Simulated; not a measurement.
**TiRh under changes of volume**

One of the cells (15.116 Å³/atom); the others are scaled copies at fixed shape and fractional positions:

```xyz
2
Lattice="3.1152 0.0000 0.0000 0.0000 3.1152 0.0000 0.0000 0.0000 3.1152" Properties=species:S:1:pos:R:3 pbc="T T T"
Rh    0.0000    0.0000    0.0000
Ti    1.5576    1.5576    1.5576
```

The cell comes from a database or a generator and needn't be the stable form of this composition.

* Program: an electronic-structure code
* Functional: PBE0
* Potentials or basis: built-in PAW
* Cutoff: 420 eV (not typed: the program's choice for these potentials)
* k mesh: 6 × 6 × 6
* Occupations: fermi-dirac, width 0.05 eV
* Spin: no spin polarisation

```tsv
volume (Å³/atom)	energy over the lowest point (meV/atom)	pressure (GPa)
14.209	14.83	6.6
14.511	0.11	2.3
14.813	0.00	-2.2
15.116	7.91	-6.2
15.418	23.01	-9.8
15.720	?	?
16.023	71.78	-15.8
```

What does the run at 15.720 Å³/atom give?

Energy over the lowest point 44.52 meV/atom; pressure -13.0 GPa.

Worked out: A Birch-Murnaghan fit of order 3 (a polynomial in V^(-2/3)) to the other rows has its minimum at 14.70 Å³/atom with B0 = V·E''(V) = 272 GPa (rough, since the energies scatter). It gives 45.31 meV/atom at 15.720 Å³/atom, against the run's 44.52, and -dE/dV = -12.9 GPa, against -13.0.

Energies are extrapolated to zero smearing.

Caveats: the PAW data sets come from PBE, with cores solved anew for the run's functional, which leaves a small shift of forces and pressure; the thresholds are loose for stress.

Timing: 7 timed runs behind this (PBE0 single point; inputs of 2 atoms) took 17 to 21 s of wall time each (median 20 s), on one NVIDIA H100 GPU, with 2 threads of AMD EPYC 7R13 (Zen 3). The hosts were shared with other jobs. The program was a development build.
